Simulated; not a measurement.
A crystal relaxed with r2SCAN in a plane-wave code has space group Imma (No. 74) and a = 5.825 Å, b = 8.181 Å, c = 5.843 Å.

| atom | site | x | y | z |
| --- | --- | --- | --- | --- |
| Sr | 4e | 0.5000 | 0.2500 | 0.9895 |
| Zr | 4a | 0.0000 | 0.5000 | 0.0000 |
| Xx | 4e | 0.5000 | 0.2500 | 0.4180 |
| Xx | 8g | 0.2500 | 0.9549 | 0.2500 |

The r2SCAN gap is indirect, 4.15 eV (X to Γ), below the direct gap of 4.27 eV at Γ. The HSE06 gap is indirect, 5.13 eV (X to Γ), below the direct gap of 5.31 eV at Γ. Meshes: r2SCAN 6×6×6, HSE06 4×4×4.

**Question.** Which element is Xx?
A. Se
B. Te
C. S
D. O

**Answer.** D. Xx is O: a 10-atom cell of SrZrO3 (Imma) from a materials database. Around Sr lie 7 O at 2.50–2.96 Å; around Zr lie 6 O at 2.10 Å; around O lie 2 Zr at 2.10 Å and 3 Sr at 2.50–2.96 Å; around O lie 2 Zr at 2.10 Å and 2 Sr at 2.62 Å.

No spin polarisation and no zero-point or thermal motion.

The meshes of the hybrids are coarse, so their gaps aren't converged to the digits shown.

Time and hardware: 6 timed runs behind this (inputs of 10 atoms) needed 8 s to 1.8 min of wall time each (median 41 s), on 4 threads of Arm Neoverse V2. The hosts were shared with other jobs. The program was a development build.
